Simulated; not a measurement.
Space group I4_1md (No. 109). a = 3.429 Å, b = 3.429 Å, c = 11.582 Å, α = 90.00°, β = 90.00°, γ = 90.00°
```json
{"atom": "Ta", "site": "4a", "symmetry": "2mm.", "x": "0.0000", "y": "0.5000", "z": "0.7503"}
{"atom": "As", "site": "4a", "symmetry": "2mm.", "x": "0.5000", "y": "0.0000", "z": "0.8323"}
```

Equation of state of this TaAs structure (not necessarily the ground state), with shape and atoms relaxed at each volume where symmetry leaves them free. It has no gap at any of these volumes. All numbers below come from DFT PBEsol, scalar-relativistic, plane waves, PAW.

Plane waves to 420 eV, a k mesh through Γ of 18×18×18 on the computed 4-atom cell and Gaussian smearing (0.10 eV); no spin polarisation.

```csv
V (Å³/atom),E − E(largest V) (meV/atom),P (GPa)
14.978,95.93,31.66
15.488,11.20,21.78
15.999,-44.42,13.35
16.510,-75.18,6.15
17.020,-84.72,0.00
17.531,-76.15,-5.24
18.041,-52.12,-9.71
18.722,0.00,-14.64
```

Task: Fit a third-order Birch–Murnaghan equation to E(V).

Result: V0 = 17.02 Å³/atom, B0 = 189 GPa, B0' = 4.3.

Spin-orbit coupling is left out, which matters for the bands of heavy elements.

Time and hardware: 7 of the runs behind this (PBEsol fixed-volume relaxation; inputs of 4 atoms) took 2 to 2.9 min of wall time each (median 2.2 min), on one thread of AMD EPYC 9R45 (Zen 5). The hosts were shared, so the times are rough. The program was a development build.
